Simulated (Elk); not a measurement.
# TmAu: computed DOS

```cif
data_structure
_symmetry_space_group_name_H-M 'Pm-3m'
_symmetry_Int_Tables_number 221
_cell_length_a 3.5237
_cell_length_b 3.5237
_cell_length_c 3.5237
_cell_angle_alpha 90.000
_cell_angle_beta 90.000
_cell_angle_gamma 90.000
_cell_volume 43.75
loop_
_atom_site_label
_atom_site_type_symbol
_atom_site_symmetry_multiplicity
_atom_site_Wyckoff_symbol
_atom_site_fract_x
_atom_site_fract_y
_atom_site_fract_z
_atom_site_occupancy
Tm1 Tm 1 b 0.50000 0.50000 0.50000 1
Au1 Au 1 a 0.00000 0.00000 0.00000 1
```

The runs use the primitive cell with vectors (3.524, 0.000, 0.000), (0.000, 3.524, 0.000), (0.000, 0.000, 3.524) Å, to which the k mesh refers.

The cell is the one relaxed in the Materials Project (mp-447), not relaxed further here; entries there can be hypothetical.

Where the f shell is localised, expect the real compound to differ from this run without U.

Runs of this kind can end on a higher state of the open shell or of the magnetic order, so this needn't be the ground state of the method.

No spin–orbit coupling, which matters for the heavy atoms here.

Method: DFT, PBE, all-electron APW+lo, Dirac cores, scalar-relativistic bands in Elk 11.2.3 with local patches.

Numerical set-up: a Γ-centred 8×8×8 k mesh, Fermi–Dirac smearing of 0.0816 eV, R·Kmax = 8 on the mean sphere radius, lmax = 10, spin-polarised from start moments Tm1 up, ending with a cell moment of 1.35 μB; no run of a second program bears this one out, and levels, gaps and moments can depend on Elk's basis and start.

States per eV and cell, averaged over 0.6 eV, from -7.8 to 5.9 eV, with energies (bin centres) from the Fermi level; empty bins are left out. The partial columns, the largest 3 alone, are parts inside the muffin-tin spheres by angular momentum, or the part between the spheres (interstitial), summed over atoms of an element and both spins.

```tsv
E (eV)	spin-up	spin-down	Tm f	Au d	interstitial
-7.6	0.02	0.02	0.00	0.00	0.02
-7.1	0.08	0.07	0.00	0.00	0.07
-6.5	0.15	0.14	0.00	0.02	0.13
-5.9	0.58	0.57	0.00	0.46	0.36
-5.3	2.38	2.38	0.02	3.34	0.90
-4.8	3.98	3.99	0.04	6.63	0.92
-4.2	1.89	1.90	0.03	3.11	0.41
-3.6	0.62	0.61	0.01	0.73	0.22
-3.0	0.52	0.52	0.03	0.39	0.24
-2.4	0.24	0.21	0.05	0.11	0.12
-1.9	3.54	0.11	3.37	0.05	0.13
-1.3	7.46	0.36	7.28	0.08	0.27
-0.7	1.68	5.54	6.22	0.10	0.48
-0.1	0.72	6.14	5.63	0.15	0.55
0.5	0.46	1.61	1.16	0.09	0.39
1.0	0.58	0.60	0.08	0.10	0.47
1.6	0.97	0.99	0.02	0.17	0.78
2.2	0.42	0.37	0.01	0.06	0.29
2.8	0.98	0.99	0.03	0.11	0.71
3.3	0.89	0.84	0.03	0.10	0.59
3.9	0.61	0.71	0.02	0.08	0.44
4.5	0.48	0.46	0.02	0.06	0.31
5.1	0.87	0.69	0.02	0.14	0.44
5.7	0.90	1.06	0.02	0.17	0.49
```

Problem. Which of the resolved shells contributes most within 0.3 eV of the Fermi level?

Solution. Tm f, with 79 % of all states there; Au p follows with 4 %.

Problem. Where is the centre of the filled Tm f states between -15 eV and the top of the filled states?

Solution. -1.01 eV from the Fermi level.

Run time: the Elk run behind this (2 atoms in its input) took 4.3 min (wall time) on one thread (processor not recorded). Launch command: `OMP_NUM_THREADS=1 elk`.
